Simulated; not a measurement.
InBi: frozen-core PAW against all-electron methods

```
CELL_PARAMETERS angstrom
4.97200 0.00000 0.00000
0.00000 4.97200 0.00000
0.00000 0.00000 4.83000
ATOMIC_POSITIONS crystal
In 0.00000 0.00000 0.00000
In 0.50000 0.50000 0.00000
Bi 0.00000 0.50000 0.38550
Bi 0.50000 0.00000 0.61450
```

Atom numbers follow the list: In1, In2, Bi3, Bi4.

The cell is COD entry 1527698, as deposited and not checked against the literature; nothing was relaxed. It differs from other determinations.

No spin–orbit coupling, which matters for the heavy atoms here.

Levels of theory: DFT, PBE, PAW with the program's default frozen-core files, scalar-relativistic; DFT, PBE, all-electron LAPW, scalar-relativistic.

For PAW: a Γ-centred 8×8×9 k mesh, Fermi–Dirac smearing of 0.05 eV, cutoff 420 eV, no spin polarisation. LAPW targets a basis error of 1 meV/atom. The runs share mesh, smearing and spin set-up. Plane-wave (PAW) pressures include the program's estimate of the Pulay term.

Stress and pressure are positive in compression.

Levels count from the Fermi level.

PAW results:

```json
{"quantity": "pressure (GPa)", "PAW": "2.18"}
{"quantity": "stress xx (GPa)", "PAW": "1.82"}
{"quantity": "stress zz (GPa)", "PAW": "2.90"}
{"quantity": "force on Bi3, z (eV/Å)", "PAW": "0.295"}
{"quantity": "highest filled level at X (eV)", "PAW": "-1.652"}
{"quantity": "lowest empty level at X (eV)", "PAW": "1.455"}
{"quantity": "highest filled level at Γ (eV)", "PAW": "-1.838"}
{"quantity": "lowest empty level at Γ (eV)", "PAW": "0.794"}
{"quantity": "highest filled level at A (eV)", "PAW": "-3.586"}
{"quantity": "lowest empty level at A (eV)", "PAW": "4.310"}
```

Q: What does full-potential LAPW give for the same quantities?

A: 
```json
{"quantity": "pressure (GPa)", "LAPW": "2.19"}
{"quantity": "stress xx (GPa)", "LAPW": "1.83"}
{"quantity": "stress zz (GPa)", "LAPW": "2.91"}
{"quantity": "force on Bi3, z (eV/Å)", "LAPW": "0.295"}
{"quantity": "highest filled level at X (eV)", "LAPW": "-1.652"}
{"quantity": "lowest empty level at X (eV)", "LAPW": "1.456"}
{"quantity": "highest filled level at Γ (eV)", "LAPW": "-1.838"}
{"quantity": "lowest empty level at Γ (eV)", "LAPW": "0.793"}
{"quantity": "highest filled level at A (eV)", "LAPW": "-3.586"}
{"quantity": "lowest empty level at A (eV)", "LAPW": "4.310"}
```

Timing: of two timed runs behind this (inputs of 4 atoms), the shorter needed 60 s of wall time and the longer 4 min, on one thread of Arm Neoverse V1. Launch command: `dft run input.yaml --threads 1 --pin off --max-ram 3072MiB --backend cpu --events-out ev --progress --plain --runs-dir out`. The hosts were shared, so the times are rough. The program was a development build.
